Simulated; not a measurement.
## Computed properties of CoS

```
Co S
1.0
     3.37700    0.00000    0.00000
    -1.68850    2.92457    0.00000
     0.00000    0.00000    5.15000
Co S
2 2
Direct
  0.00000 0.00000 0.00000
  0.00000 0.00000 0.50000
  0.33333 0.66667 0.25000
  0.66667 0.33333 0.75000
```

Atom numbers follow the list: Co1, Co2, S3, S4.

The geometry is COD entry 1011037, unchecked; take it as a test cell. It is an old determination, and later ones may differ.

All numbers are computed: DFT, PBE, all-electron LAPW, scalar-relativistic; DFT, PBE, PAW with the program's default frozen-core files, scalar-relativistic.

For LAPW: a Γ-centred 12×12×7 k mesh, Fermi–Dirac smearing of 0.08 eV, basis error target 1 meV/atom, spin-polarised from start moments Co1 2, Co2 2 μB (the moments died away, and the run ended non-magnetic). PAW takes a cutoff of 420 eV at this cell. The runs share mesh, smearing and spin set-up. Values come from LAPW unless marked.

| Property | Result |
| --- | --- |
| Löwdin charges (with 0.47 e of the cell spilling out of the atomic basis, so their sizes and signs hang on that basis) | Co1 0.54, S3 -0.31 e |
| Stress xx, yy, zz (compression positive) | -3.10, -3.10, -2.64 GPa |
| Bader charges (from the PAW run) | Co1 +0.61, S3 -0.61 e |
| Volume per atom | 85.8 bohr³ |

Q: Predict this quantity. Density of states at the Fermi level (0.2 eV bin).

A: 3.60 states/eV per cell.

Q: Band gap: what does the calculation give?

A: none: bands cross the Fermi level, a metal.

Q: Predict this quantity. Pressure at this cell.

A: -2.95 GPa.

Timing: of two timed runs behind this (inputs of 4 atoms), the shorter needed 50 s of wall time and the longer 2.8 min, on one thread (processor not recorded). The program was a development build.
